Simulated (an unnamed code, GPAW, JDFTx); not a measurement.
**YN: 3 runs at one level of theory**

```
Y N
1.0
     0.00000    2.43850    2.43850
     2.43850    0.00000    2.43850
     2.43850    2.43850    0.00000
Y N
1 1
Direct
  0.00000 0.00000 0.00000
  0.50000 0.50000 0.50000
```

Alike in all runs: task single point; functional LDA; k mesh 9 × 9 × 9; occupations gaussian, width 0.02 eV; no spin polarisation; no spin-orbit coupling. LDA stands for any of its common fits. Pressure is positive in compression and, in plane waves, holds the error of the finite cutoff.

```json
{"program and potentials": "JDFTx, PseudoDojo-SR-LDA-0.4.1-standard with smoothed tails", "plane-wave cutoff (eV)": "1143", "notes": "-", "pressure (GPa)": "-5.94"}
{"program and potentials": "GPAW, the program's PAW data sets (release 1.2.1) made for this functional", "plane-wave cutoff (eV)": "800", "notes": "-", "pressure (GPa)": "-7.23"}
{"program and potentials": "unnamed code, all-electron LAPW, scalar-relativistic", "plane-wave cutoff (eV)": "-", "notes": "-", "pressure (GPa)": "-5.90"}
```

The pressure spans -7.23 (GPAW, the program's PAW data sets (release 1.2.1) made for this functional) to -5.90 GPa (unnamed code, all-electron LAPW, scalar-relativistic), with all-electron results at -5.90.

Differences between rows come from potentials, basis sets and numerical settings, since the functional is the same but for its coding. Runs on potential files found faulty are left out.

Wall time with 2 atoms in the input: LDA single point in the unnamed code, 4.8 s on one thread of Arm Neoverse V2. The hosts were shared, and the unnamed code was a development build.
